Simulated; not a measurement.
# CsGeBr3: further runs on the relaxed cell

The task here is to estimate one member of a computed series from the others.

Method: DFT PBE, scalar-relativistic, plane waves, PAW.

## The structure to begin with

Symmetry: R3m, No. 160, trigonal system. The conventional cell has a = 8.033 Å, b = 8.033 Å, c = 10.286 Å, α = 90.00°, β = 90.00°, γ = 120.00°. Around Cs (site symmetry 3m) lie 12 Br at 4.02 to 4.23 Å. Ge (site symmetry 3m) has 3 Br at 2.57 Å as nearest neighbours. Around Br (site symmetry m) lie 1 Ge at 2.57 Å.

Structure file:

```
Cs Ge Br
1.0
     4.01628    2.31880    3.42878
    -4.01628    2.31880    3.42878
     0.00000   -4.63760    3.42878
Cs Ge Br
1 1 3
Direct
  0.99792 0.99792 0.99792
  0.47573 0.47573 0.47573
  0.03051 0.50692 0.50692
  0.50692 0.50692 0.03051
  0.50692 0.03051 0.50692
```

It goes back to an entry of the Materials Project, which need not be the stable form.

It is the result of an earlier relaxation at this level (volume 38.32 Å³/atom; gap on the mesh: 1.43 eV).

Set-up of the first run:

input.yaml

```yaml
crystal:
  lattice:
    - [4.0162805819, 2.3188006751, 3.428779099]
    - [-4.0162805819, 2.3188006751, 3.428779099]
    - [0.0, -4.6376013502, 3.428779099]
  atoms:
    - { symbol: Cs, position: [-0.0020849987, -0.0020849987, -0.0020849987] }
    - { symbol: Ge, position: [0.4757298174, 0.4757298174, 0.4757298174] }
    - { symbol: Br, position: [0.0305121355, 0.5069215229, 0.5069215229] }
    - { symbol: Br, position: [0.5069215229, 0.5069215229, 0.0305121355] }
    - { symbol: Br, position: [0.5069215229, 0.0305121355, 0.5069215229] }
basis:
  ecutwfc: 420
kpoints:
  mp_grid: { grid: [6, 6, 6] }
hamiltonian:
  xc: pbesol
scf:
  occupations: { method: gaussian, width: 0.02 }
output:
  forces: true
  stress: true
  eigenvalues: true
relax:
  adjacent_minimum: "off"
  f_tol: 0.005
  max_steps: 50
  cell: { stress_tol: 0.05 }
```

The run is started by

```bash
> dft run input.yaml --threads 4 --pin off --max-ram 10240MiB --backend cpu --events-out ev --progress --plain --runs-dir out
```

Among the steps run: Relaxing with PBEsol; The cell under PBE+D3(BJ); Relaxing with LDA; The cell under r2SCAN.

One table of the session follows, with a row left open; its other results are not shown here.

It belongs to the step «One structure, several functionals». 

```
functional  a (Å)  b (Å)  c (Å)  volume (Å³/atom)  gap on the mesh (eV)
       PBE  5.767  5.767  5.767             38.32                  1.43
    PBEsol  5.521  5.521  5.521             33.65                  0.62
PBE+D3(BJ)  5.595  5.595  5.595             35.02                  0.91
       LDA  5.392  5.392  5.392             31.35                  0.17
    r2SCAN      ?      ?      ?                 ?                     ?
```

Estimate the missing values for r2SCAN.

**Answer.** a (Å): 5.688; b (Å): 5.688; c (Å): 5.688; volume (Å³/atom): 36.76; gap on the mesh (eV): 1.58. In the column «a (Å)» it lies between PBE+D3(BJ) (5.595) and PBE (5.767).

Wall-clock times with 5 atoms in the input, where recorded: PBE cell relaxation, 11 s; PBEsol cell relaxation, 28 s; LDA cell relaxation, 28 s; PBE+D3(BJ) cell relaxation, 29 s; r2SCAN cell relaxation, 42 s. They ran on 4 threads of Arm Neoverse V1 or Intel Xeon Platinum 8488C (Sapphire Rapids). Each time covers all that its run computed. The hosts were shared, and the program was a development build.
